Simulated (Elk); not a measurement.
An Elk run on CuNi with settings drawn from a wide range, so not all are converged; totals and levels move with the basis, and no second program has checked them. Level of theory: Elk 11.2.3 with local patches, DFT, AM05, all-electron APW+lo, Dirac cores, scalar-relativistic bands. Elk's input is in atomic units.

Command: `OMP_NUM_THREADS=1 elk`

```
tasks
  0
  110
  115
  15
  10
  21

xctype
  30

rgkmax
  6

gmaxvr
  18

lmaxapw
  9

lmaxo
  7

lmaxi
  3

nrmtscf
  2

nempty
  12

epspot
  1e-05

epsengy
  0.0001

maxscl
  60

swidth
  0.001

stype
  3

lradstp
  4

mixtype
  3

hmaxvr
  6

reducebf
  0.5

spinpol
  .true.

tforce
  .true.

sppath
  './'

avec
  2.43236265372 -3.89518976352 0.00000000000
  2.43236265372 3.89518976352 0.00000000000
  0.00000000000 0.00000000000 7.81052024698

atoms
  2
  'Cu.in'
  1
  0.500000000000 0.500000000000 0.500000000000   0.000 0.000 0.000
  'Ni.in'
  1
  0.000000000000 0.000000000000 0.000000000000   0.000 0.000 -1.000

ngridk
  15 15 8

wplot
  120 100 1
  -0.55 0.3

plot1d
  9 30
  0.0000000000 0.0000000000 0.0000000000
  -0.5000000000 0.5000000000 0.0000000000
  -0.3474853649 0.6525146351 0.0000000000
  0.3474853649 0.3474853649 0.0000000000
  0.0000000000 0.0000000000 0.0000000000
  0.0000000000 0.0000000000 0.5000000000
  0.3474853649 0.3474853649 0.5000000000
  -0.3474853649 0.6525146351 0.5000000000
  -0.5000000000 0.5000000000 0.5000000000
```

Muffin-tin radii in the species files: Ni 2.11, Cu 2.11 bohr.

The cell is the one relaxed in the Materials Project (mp-1225695), not relaxed further here; entries there can be hypothetical.

Problem. What does the run give?

Solution. It refused before any iteration.
```
Error(init0): requested spin-polarised run with spin-unpolarised
 exchange-correlation functional
```

Timing: the Elk run behind this (2 atoms in its input) lasted 0.01 s of wall time on one thread (processor not recorded).
